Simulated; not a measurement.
**Polymorphs of Be**

The calculation used an electronic-structure code, DFT PBE, scalar-relativistic, plane waves, PAW. Settings: cutoff 420 eV, Γ-centred meshes no coarser than 0.19 Å⁻¹ for metals and 0.3 Å⁻¹ for insulators (2π included), Gaussian smearing.

All energies are static (0 K, no zero-point motion). Larger cells and other orderings weren't all tried, so the list isn't exhaustive. The k mesh leaves about 4 meV/atom of noise in metals. No run is spin-polarised.

```csv
#,started from,space group,atoms,V (Å³/atom),ΔE (meV/atom),gap on mesh (eV),rattle test
1,database cell,P6_3/mmc (No. 194),2,7.9,0,0.00,returns
2,samarium (9R) type,R-3m (No. 166),3,7.9,22,0.00,returns
3,dhcp type,P6_3/mmc (No. 194),4,7.9,32,0.00,returns
4,database cell,P4_2/mnm (No. 136),4,8.0,51,0.00,-
5,fcc type,Fm-3m (No. 225),1,7.9,80,0.00,returns
6,"sites of a reported Hg cell, changed",Cmce (No. 64),6,8.2,83,0.00,unresolved
7,database cell,Im-3m (No. 229),1,7.8,100,0.00,falls lower
8,beta-tungsten (A15) type,Pm-3n (No. 223),8,8.0,105,0.00,-
9,a rattled cell,I4/mcm (No. 140),4,8.6,115,0.00,-
10,a rattled cell,C2/m (No. 12),6,8.6,147,0.00,-
11,"sites of a reported S cell, changed",R-3 (No. 148),6,8.7,172,0.00,falls lower
12,"sites of a reported Ga cell, changed",Fddd (No. 70),2,8.0,186,0.00,-
13,omega type,P6/mmm (No. 191),3,8.1,190,0.00,falls lower
14,"sites of a reported O cell, changed",P6_3/mmc (No. 194),4,8.8,307,0.00,falls lower
15,"alpha-gallium type, changed",Fmmm (No. 69),2,8.9,331,0.00,-
16,a random cell,P6_222 (No. 180),6,9.3,389,0.00,-
17,simple hexagonal type,P6/mmm (No. 191),1,9.8,505,0.00,-
18,"sites of a reported C cell, changed",P6/mmm (No. 191),4,11.1,553,0.00,falls lower
19,beta-tin type,I4_1/amd (No. 141),2,9.4,725,0.00,-
20,a random cell,Cmmm (No. 65),2,9.8,778,0.00,-
21,"graphite type, changed",P6_3/mmc (No. 194),4,10.4,830,0.00,-
22,"alpha-boron type, changed",R-3m (No. 166),12,11.1,839,0.00,-
23,"lonsdaleite type, changed",P6/mmm (No. 191),2,11.8,931,0.00,falls lower
24,simple cubic type,Pm-3m (No. 221),1,10.3,1005,0.00,-
```

1 further structure lies higher and isn't listed.

The lowest structure: Space group P6_3/mmc (No. 194), hexagonal, a = 2.265 Å, c = 3.561 Å. Be is coordinated by 12 Be at 2.21–2.26 Å.

```cif
data_structure
_symmetry_space_group_name_H-M 'P6_3/mmc'
_symmetry_Int_Tables_number 194
_cell_length_a 2.2649
_cell_length_b 2.2649
_cell_length_c 3.5605
_cell_angle_alpha 90.000
_cell_angle_beta 90.000
_cell_angle_gamma 120.000
_cell_volume 15.82
loop_
_atom_site_label
_atom_site_type_symbol
_atom_site_symmetry_multiplicity
_atom_site_Wyckoff_symbol
_atom_site_fract_x
_atom_site_fract_y
_atom_site_fract_z
_atom_site_occupancy
Be1 Be 2 d 0.33333 0.66667 0.75000 1
```

The second: Space group R-3m (No. 166), trigonal, a = 2.257 Å, c = 16.110 Å. Be on Wyckoff site a (1 atom of the primitive cell) has 12 Be at 2.22–2.26 Å; around Be on Wyckoff site c (2 atoms of the primitive cell) lie 12 Be at 2.20–2.26 Å.

Run times: 47 of the runs behind this (PBE cell relaxation) took 3.7 s to 7.6 min of wall time each (median 15 s), on 1 to 4 threads of various Arm Neoverse and Intel Xeon processors (where recorded). Some hosts were shared, and the program was a development build.
